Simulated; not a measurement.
## LaI2

```yaml
crystal:
  lattice:
    - [-1.96100, 1.96100, 6.98500]
    - [1.96100, -1.96100, 6.98500]
    - [1.96100, 1.96100, -6.98500]
  atoms:
    - { symbol: La, position: [0.00000, 0.00000, 0.00000] }
    - { symbol: I, position: [0.36500, 0.36500, 0.00000] }
    - { symbol: I, position: [0.63500, 0.63500, 0.00000] }
```

Atoms are numbered in the order listed.

Conventional cell: a = 3.922 Å, b = 3.922 Å, c = 13.970 Å, α = 90.00°, β = 90.00°, γ = 90.00°. La (atom 1) has 8 I at 3.35 Å as nearest neighbours. Around I (atom 2) lie 4 La at 3.35 Å and 1 I at 3.77 Å.

The cell is COD entry 1529708, as deposited and not checked against the literature; nothing was relaxed.

No spin–orbit coupling, which matters for the heavy atoms here.

Levels of theory: DFT, PBEsol, all-electron LAPW, scalar-relativistic; DFT, PBEsol, PAW with the program's default frozen-core files, scalar-relativistic.

For LAPW: a Γ-centred 9×9×9 k mesh, Fermi–Dirac smearing of 0.02 eV, basis error target 1 meV/atom, no spin polarisation. PAW takes a cutoff of 420 eV at this cell (files made with PBE, cores remade for this functional). The runs share mesh, smearing and spin set-up. Values come from LAPW unless marked.

```
Pressure at this cell                                                                                                  : -1.21 GPa
Band gap                                                                                                               : none: with an odd electron count and no spin polarisation the bands can't all be full, a metal in this set-up (in compounds, spin order or a distortion in a larger cell can open a gap)
Stress xx, yy, zz (compression positive)                                                                               : -1.33, -1.33, -0.97 GPa
Largest force                                                                                                          : 0.199 eV/Å on I3
Density of states at the Fermi level (0.2 eV bin)                                                                      : 1.47 states/eV per cell
Löwdin charges (with 0.10 e of the cell spilling out of the atomic basis, so their sizes and signs hang on that basis) : La1 0.13, I2 -0.02 e
Bader charges (from the PAW run)                                                                                       : La1 +1.32, I2 -0.66 e
Volume per atom                                                                                                        : 241.7 bohr³
```

Cost: of two timed runs behind this (inputs of 3 atoms), the shorter needed 42 s of wall time and the longer 69 s, on one thread of Arm Neoverse V2. Launch command: `dft run input.yaml --threads 1 --pin off --max-ram 4096MiB --backend cpu --events-out ev --progress --plain --runs-dir out`. The hosts were shared with other jobs. The program was a development build.
